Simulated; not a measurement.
## AlAs under changes of volume

One of the cells (22.675 Å³/atom); the others are scaled copies at fixed shape and fractional positions:

```
As Al
1.0
     0.00000    2.83040    2.83040
     2.83040    0.00000    2.83040
     2.83040    2.83040    0.00000
As Al
1 1
Cartesian
  4.2456 4.2456 4.2456
  0.0000 0.0000 0.0000
```

```yaml
Program: an electronic-structure code
Functional: wPBEh
Potentials_or_basis: built-in PAW
Cutoff: "420 eV (not typed: the program's choice for these potentials)"
k_mesh: 4 × 4 × 4
Occupations: fermi-dirac, width 0.05 eV
Spin: no spin polarisation
```

| volume (Å³/atom) | energy over the lowest point (meV/atom) | pressure (GPa) | gap on the mesh (eV) |
| --- | --- | --- | --- |
| 21.314 | ? | ? | ? |
| 21.768 | 20.91 | 5.2 | 2.04 |
| 22.221 | 8.97 | 3.3 | 2.07 |
| 22.675 | 2.16 | 1.6 | 2.10 |
| 23.128 | 0.00 | 0.0 | 2.13 |
| 23.582 | 1.98 | -1.4 | 2.15 |
| 24.035 | 7.73 | -2.7 | 2.18 |

What does the run at 21.314 Å³/atom give?

Energy over the lowest point 38.46 meV/atom; pressure 7.3 GPa; gap on the mesh 2.00 eV.

Worked out: A Birch-Murnaghan fit of order 3 (a polynomial in V^(-2/3)) to the other rows has its minimum at 23.13 Å³/atom with B0 = V·E''(V) = 75 GPa and B' = 4.4. It gives 38.60 meV/atom at 21.314 Å³/atom, against the run's 38.46, and -dE/dV = 7.3 GPa, against 7.3. A straight line through the other rows of the gap, of slope 1.4 eV per unit of ln V, extrapolates to 2.01 eV, against the run's 2.00.

Energies are extrapolated to zero smearing.

Caveats: all runs use coarse meshes; the PAW data sets come from PBE, with cores solved anew for the run's functional, which leaves a small shift of forces and pressure; the thresholds are loose for stress.

A mesh can miss the band edges. Spin-orbit coupling on As is left out.

Run times: 7 timed runs behind this (wPBEh single point; inputs of 2 atoms) needed 5.6 to 6 s of wall time each (median 5.9 s), on 2 threads of Arm Neoverse V2. Launch command: `dft run input.yaml --threads 2 --pin off --max-ram 5632MiB --backend cpu --events-out ev --progress --plain --runs-dir out`. The hosts were shared, so the times are rough. The program was a development build.
